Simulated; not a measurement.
The system is BePd.

```xyz
2
Lattice="2.8130 0.0000 0.0000 0.0000 2.8130 0.0000 0.0000 0.0000 2.8130" Properties=species:S:1:pos:R:3 pbc="T T T"
Pd    1.4065    1.4065    1.4065
Be    0.0000    0.0000    0.0000
```

```yaml
Program: an electronic-structure code
Task: relaxation of cell and atoms
Functional: LDA
Potentials_or_basis: all-electron LAPW, scalar-relativistic
Basis_error_allowed: 0.001 eV/atom
k_mesh: 9 × 9 × 9
Occupations: fermi-dirac, width 0.05 eV
Spin: no spin polarisation
```

At the start: volume 11.13 Å³/atom.

Q: Where does the relaxation end?

A: Over 5 steps the energy falls by 12.6 meV/atom and the volume is 10.65 Å³/atom (-4.3 %); space group Pm-3m (No. 221, to 0.05 Å).

The path:
| step | energy change (eV) | largest force (eV/Å) | volume (Å³) |
| --- | --- | --- | --- |
| 1 | 0.0000 | 0.0000 | 22.26 |
| 2 | -0.0240 | 0.0000 | 21.11 |
| 3 | -0.0253 | 0.0000 | 21.32 |
| 4 | -0.0253 | 0.0000 | 21.31 |
| 5 | -0.0253 | 0.0000 | 21.31 |

Final structure:
```
Pd Be
1.0
     2.77240    0.00000    0.00000
     0.00000    2.77240    0.00000
     0.00000    0.00000    2.77240
Pd Be
1 1
Direct
  0.50000 0.50000 0.50000
  0.00000 0.00000 0.00000
```

The LDA cell relaxation behind this (2 atoms in its input) took 13 s of wall time on one thread of Arm Neoverse V2, with a peak memory of 0.28 GiB. Command: `dft run input.yaml --threads 1 --pin off --max-ram 3072MiB --backend cpu --events-out ev --progress --plain --runs-dir out`. The host was shared, so the time is rough. The program was a development build.
